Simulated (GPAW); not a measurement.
SnAs:

```
Sn As
1.0
     0.00000    2.84050    2.84050
     2.84050    0.00000    2.84050
     2.84050    2.84050    0.00000
Sn As
1 1
Direct
  0.00000 0.00000 0.00000
  0.50000 0.50000 0.50000
```

Program: GPAW 26.7.0. Alike in all runs: task band structure; cell as given; cutoff (eV) 600; smearing fermi-dirac 0.05 eV.

Order these runs on this cell by their pressure, lowest first.
A. level BLYP; potentials or basis PAW data sets generated in the run's folder for this functional, pw; spin off; k mesh 8 × 8 × 8; band points 60; eigensolver davidson
B. level r2SCAN; potentials or basis GPAW PAW data sets (gpaw-data 1.2.1), pw; spin SOC, no magnetisation; k mesh 6 × 6 × 6; band points 80; spin axis theta (degrees) 90; spin axis phi (degrees) 45
C. level PBEsol; potentials or basis PAW data sets generated in the run's folder for this functional, pw; spin SOC, no magnetisation; k mesh 6 × 6 × 6; band points 60; spin axis theta (degrees) 0; spin axis phi (degrees) 0

C (0.9 GPa), B (2.4 GPa), A (10.0 GPa).

Caveats: spin-orbit coupling was added after a scalar SCF, so levels and gaps hold it while energy, forces, pressure and moments don't (some runs); the PAW data sets were made with another functional, which shifts forces and pressure a little (some runs).

Not every run made on this cell is shown here.

Wall times with 2 atoms in the input: PBEsol band structure, 42 s; BLYP band structure, 44 s; r2SCAN band structure, 2.7 min. They ran on one thread of Arm Neoverse V1. This isn't a like-for-like benchmark. The hosts were shared, so the times are rough.
